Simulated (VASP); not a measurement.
FePt3:

```
Fe Pt
1.0
     7.72800    0.00000    0.00000
     0.00000    3.86400    0.00000
     0.00000    0.00000    3.86400
Fe Pt
2 6
Direct
  0.00000 0.00000 0.00000
  0.50000 0.00000 0.00000
  0.00000 0.50000 0.50000
  0.50000 0.50000 0.50000
  0.25000 0.00000 0.50000
  0.75000 0.00000 0.50000
  0.25000 0.50000 0.00000
  0.75000 0.50000 0.00000
```

Base run:

```yaml
Program: VASP 6.6.1
Functional: PBEsol
Potentials_or_basis: VASP PAW PBE potentials, release 64 (Fe, Pt)
Cutoff: 520 eV
k_mesh: 3 × 6 × 6
Occupations: fermi-dirac, width 0.05 eV
Spin: collinear spin, typed start
Starting_moments: "[4.0, 4.0, 0.0, 0.0, 0.0, 0.0, 0.0, 0.0] μB"
```

Its results: band gap on the k mesh none (metal or under the smearing width); pressure -1.0 GPa; net moment 8.97 μB per cell; site moments Fe +3.25; Pt +0.39 μB.

The run is repeated on the same cell with these changes: further incar settings from ALGO = Fast; EDIFF = 1e-06; NBANDS = 52 to ALGO = Normal; EDIFF = 1e-06; NBANDS = 52; moments at the start from [4.0, 4.0, 0.0, 0.0, 0.0, 0.0, 0.0, 0.0] to [4.0, -4.0, 0.0, 0.0, 0.0, 0.0, 0.0, 0.0. What comes out?

Band gap on the k mesh none (metal or under the smearing width); pressure -2.2 GPa; net moment 0.00 μB per cell; site moments Fe +3.24, -3.24; Pt +0.14, -0.14, +0.00 μB.

Caveats: the PAW data sets were made with another functional, which shifts forces and pressure a little.

Run times: of two timed runs behind this (PBEsol single point; inputs of 8 atoms), the shorter needed 5.7 min of wall time and the longer 7.9 min, on one MPI rank of AMD EPYC 7R13 (Zen 3). Launch command: `mpirun -np 1 vasp_std > vasp.out`. The hosts were shared with other jobs.
